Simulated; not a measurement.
Crystal: YMnO3.

```
Y Mn O
1.0
     3.63011    0.00000    0.00000
    -1.81506    3.14377    0.00000
     0.00000    0.00000   11.35350
Y Mn O
2 2 6
Direct
  0.00000 0.00000 0.50000
  0.00000 0.00000 0.00000
  0.66667 0.33333 0.75000
  0.33333 0.66667 0.25000
  0.66667 0.33333 0.91293
  0.33333 0.66667 0.41293
  0.66667 0.33333 0.58707
  0.33333 0.66667 0.08707
  0.00000 0.00000 0.75000
  0.00000 0.00000 0.25000
```

Measurements of this composition are mostly on another form, of space group No. 185.

```yaml
Program: an electronic-structure code
Task: single point
Functional: PBEsol
Potentials_or_basis: built-in PAW
Cutoff: "420 eV (not typed: the program's choice for these potentials)"
k_mesh: 8 × 8 × 3
Occupations: fermi-dirac, width 0.05 eV
Spin: collinear spin, ferromagnetic start
Starting_moments: "[0.0, 0.0, 4.0, 4.0, 0.0, 0.0, 0.0, 0.0, 0.0, 0.0] μB"
```

On this cell: pressure -7.8 GPa; largest force 0.671 eV/Å; net moment 8.00 μB per cell; site moments Y +0.01; Mn +3.11; O +0.03, +0.06 μB; band gap on the k mesh none (metal or under the smearing width).

The same run follows on a disturbed copy (atoms moved at random, drawn with an rms of 0.05 Å):

```
Y Mn O
1.0
     3.63011    0.00000    0.00000
    -1.81506    3.14377    0.00000
     0.00000    0.00000   11.35350
Y Mn O
2 2 6
Direct
  0.01244 0.00040 0.49912
  0.01486 0.00919 0.99499
  0.66550 0.33835 0.75270
  0.32730 0.66521 0.25039
  0.67729 0.32874 0.91268
  0.33247 0.67256 0.41610
  0.69037 0.35267 0.58963
  0.31834 0.65297 0.08549
  0.99575 0.00081 0.74763
  0.00040 0.99627 0.25403
```

Problem. What changes?

Solution. The energy (extrapolated to zero smearing) moves by +9.1 meV/atom; pressure -7.6 GPa; largest force 1.377 eV/Å; net moment -0.01 μB per cell; site moments Y +0.00; Mn +3.06, -3.15; O +0.04, -0.02, +0.03, -0.03, +0.06, -0.06 μB; band gap on the k mesh none (metal or under the smearing width).

Forces in eV/Å, atoms in the order of the input:
```
Y   -0.248  0.229  0.276
Y   -0.112 -0.334  0.347
Mn   0.160  0.054 -1.366
Mn  -0.039  0.003  0.193
O   -0.305  0.118  1.030
O    0.345 -0.053  0.000
O   -0.281 -0.346 -0.635
O    0.287  0.294 -0.359
O    0.155  0.025  0.568
O    0.038  0.011 -0.053
```

Stress tensor (GPa, compression positive):
```
-8.56 -0.76 -0.02
-0.76 -8.25 -0.09
-0.02 -0.09 -6.13
```

Caveats: semilocal functionals often make such compounds metallic where correlation or magnetic order opens a gap, which also shifts bond lengths; the PAW data sets come from PBE, with cores solved anew for the run's functional, which leaves a small shift of forces and pressure; only a ferromagnetic start was run, and an antiferromagnetic order may lie lower in energy (some runs); the starting moments weren't kept (some runs).

Of two timed runs behind this (PBEsol single point; inputs of 10 atoms), the shorter needed 8.5 s of wall time and the longer 80 s, on 4 threads of AMD EPYC 7R13 (Zen 3). Launch command: `dft run input.yaml --threads 4 --pin off --max-ram 11264MiB --backend cpu --events-out ev --progress --plain --runs-dir out`. The hosts were shared with other jobs. The program was a development build.
